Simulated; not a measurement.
Here is a calculation.

input.yaml

```yaml
crystal:
  lattice:
    - [2.98806613, 0.0, 0.0]
    - [0.0, 2.98806613, 0.0]
    - [0.0, 0.0, 2.98806613]
  atoms:
    - { symbol: Ni, position: [0.0, 0.0, 0.0], spin: 1.0 }
    - { symbol: Ti, position: [0.5, 0.5, 0.5], spin: 1.0 }
hamiltonian:
  xc: pbe
  pseudopotentials: { kind: paw }
magnetization:
  spin_polarized: true
kpoints:
  mp_grid: { grid: [9, 9, 9] }
scf:
  occupations: { method: gaussian, width: 0.022 }
output:
  forces: true
  stress: true
  eigenvalues: true
```

Potentials or basis: built-in PAW.

Launch:

```console
$ dft run input.yaml --threads 2 --pin off --max-ram 5632MiB --backend cpu --events-out ev --progress --plain --runs-dir out
```

Question: Predict the pressure.

Answer: 3.9 GPa.

Question: What does it give for the net moment?

Answer: 0.35 μB per cell.

Run time: a run of the PBE single point behind this (2 atoms in its input) took 3.4 s on 2 threads of Intel Xeon Platinum 8259CL (Skylake/Cascade Lake), with a peak memory of 0.39 GiB. The host was shared, and the program was a development build.
